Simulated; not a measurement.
**ZrO2: rattled cells**

Aim: for ZrO2, compute energies and forces of randomly disturbed cells.

The COD entry's cell or inner coordinates are ideal or old and differ from later refinements, so a difference from it is no clean test against experiment.

Method: DFT PBE, scalar-relativistic, plane waves, PAW.

2 further runs of the same task are left out: 2 set aside as unsound or not needed.

## Step 1: The starting structure

The structure is cubic, space group Fm-3m (No. 225). The conventional cell has a = 5.116 Å, b = 5.116 Å, c = 5.116 Å, α = 90.00°, β = 90.00°, γ = 90.00°. Zr (site symmetry m-3m) is surrounded by 8 O at 2.22 Å. O (site symmetry -43m) has 4 Zr at 2.22 Å as nearest neighbours.

Structure file:

```
CELL_PARAMETERS angstrom
5.11580 0.00000 0.00000
0.00000 -5.11580 0.00000
0.00000 0.00000 -5.11580
ATOMIC_POSITIONS crystal
Zr 0.00000 0.00000 0.00000
Zr 0.50000 0.50000 0.00000
Zr 0.50000 0.00000 0.50000
Zr 0.00000 0.50000 0.50000
O 0.25000 0.25000 0.25000
O 0.75000 0.75000 0.25000
O 0.75000 0.25000 0.75000
O 0.25000 0.75000 0.75000
O 0.75000 0.75000 0.75000
O 0.25000 0.25000 0.75000
O 0.25000 0.75000 0.25000
O 0.75000 0.25000 0.25000
```

It is built from the cell relaxed beforehand with the same method (11.16 Å³/atom).

## Step 2: The reference cell

The cell is repeated 4 times, 12 atoms in all. The reference gives a free energy of -21295.2814 eV, pressure 0.01 GPa, largest force 0.000 eV/Å and gap on the mesh 3.32 eV. It was computed beforehand with the settings of the runs below.

## Step 3: The scan: rattled cells

All atoms are moved at random with no net shift, in some cells together with a random strain.

## Step 4: Point rms move = 0.098 Å

File input.yaml:

```yaml
crystal:
  lattice:
    - [5.1157964016, 0.0, 0.0]
    - [0.0, -5.1157964016, 0.0]
    - [0.0, 0.0, -5.1157964016]
  atoms:
    - { symbol: Zr, position: [-0.0102189876, -0.0031084442, 0.0100041608] }
    - { symbol: Zr, position: [0.507661618, 0.4931988098, 0.0113217009] }
    - { symbol: Zr, position: [0.50469134, -0.0029183732, 0.4729182804] }
    - { symbol: Zr, position: [-0.0222973881, 0.5240321749, 0.5174695839] }
    - { symbol: O, position: [0.254820548, 0.2409118963, 0.2403526995] }
    - { symbol: O, position: [0.7510119854, 0.7425190805, 0.2487829659] }
    - { symbol: O, position: [0.7578059895, 0.2569901685, 0.7626570714] }
    - { symbol: O, position: [0.2467247081, 0.7367488266, 0.7465794474] }
    - { symbol: O, position: [0.7501088277, 0.7468003598, 0.7591790325] }
    - { symbol: O, position: [0.2347431967, 0.2523230137, 0.7568676827] }
    - { symbol: O, position: [0.2625659585, 0.7584203592, 0.2366628321] }
    - { symbol: O, position: [0.7623822039, 0.254082128, 0.2372045426] }
basis:
  ecutwfc: 420
kpoints:
  mp_grid: { grid: [6, 6, 6] }
hamiltonian:
  xc: pbe
scf:
  occupations: { method: gaussian, width: 0.05 }
output:
  forces: true
  stress: true
  eigenvalues: true
  write_density: true
  write_potential: true
  elf: true
  volumetric_format: npy
```

Started as:

```console
> dft run input.yaml --threads 1 --pin off --max-ram 2560MiB --backend cpu --events-out ev --progress --plain --runs-dir out
```

## Step 5: Point rms move = 0.507 Å

File input.yaml:

```yaml
crystal:
  lattice:
    - [5.327867614, 0.0476999934, -0.3075560426]
    - [-0.0476999934, -5.2338951177, 0.0259042235]
    - [0.3075560426, 0.0259042235, -4.6783183093]
  atoms:
    - { symbol: Zr, position: [-0.020704873, 0.0644067496, -0.0453149973] }
    - { symbol: Zr, position: [0.5117321872, 0.5225268734, -0.0256915705] }
    - { symbol: Zr, position: [0.4766986869, 0.0329272672, 0.4577121318] }
    - { symbol: Zr, position: [0.0089303928, 0.5309657372, 0.571495245] }
    - { symbol: O, position: [0.2878781742, 0.1500344425, 0.1389721912] }
    - { symbol: O, position: [0.7450079294, 0.8494813224, 0.2472746622] }
    - { symbol: O, position: [0.7306153305, 0.1895666734, 0.8754879524] }
    - { symbol: O, position: [0.1595548086, 0.6661959791, 0.6974243453] }
    - { symbol: O, position: [0.7844736485, 0.7928057373, 0.7798740775] }
    - { symbol: O, position: [0.2162822252, 0.2293439341, 0.7879802784] }
    - { symbol: O, position: [0.3329913388, 0.693706458, 0.330978382] }
    - { symbol: O, position: [0.7665401509, 0.2780388257, 0.1838073018] }
basis:
  ecutwfc: 420
kpoints:
  mp_grid: { grid: [6, 6, 6] }
hamiltonian:
  xc: pbe
scf:
  occupations: { method: gaussian, width: 0.05 }
output:
  forces: true
  stress: true
  eigenvalues: true
```

(Steps that only read results are left out.)

Before running it: what results should come out?

**Answer**, as computed:

| quantity | value |
| --- | --- |
| costliest cell | 3235.8 meV/atom at an rms move of 0.507 Å |

**Reading.** The cost runs from 72.9 to 3235.8 meV/atom. Energy over the square of the rms move lies between 7.5 and 12.6 eV/Å² per atom; a harmonic solid under isotropic random moves would keep it roughly constant, while strain and close contacts change it. The gap on the mesh, 3.32 eV at the start, reads zero at rms move = 0.507. Where forces pass 15 eV/Å atoms stand far too close, the PAW spheres overlap strongly and those numbers are rough.

Wall-clock times, where recorded: PBE cell relaxation (3 atoms), 6.3 s on one thread of Arm Neoverse V1; PBE single point (2 runs, 12 atoms), 87 s to 1.9 min each on one thread of AMD EPYC 7R43 (Zen 3). The times give a sense of scale, and aren't a controlled comparison. The hosts were shared, so the times are rough. The program was a development build.
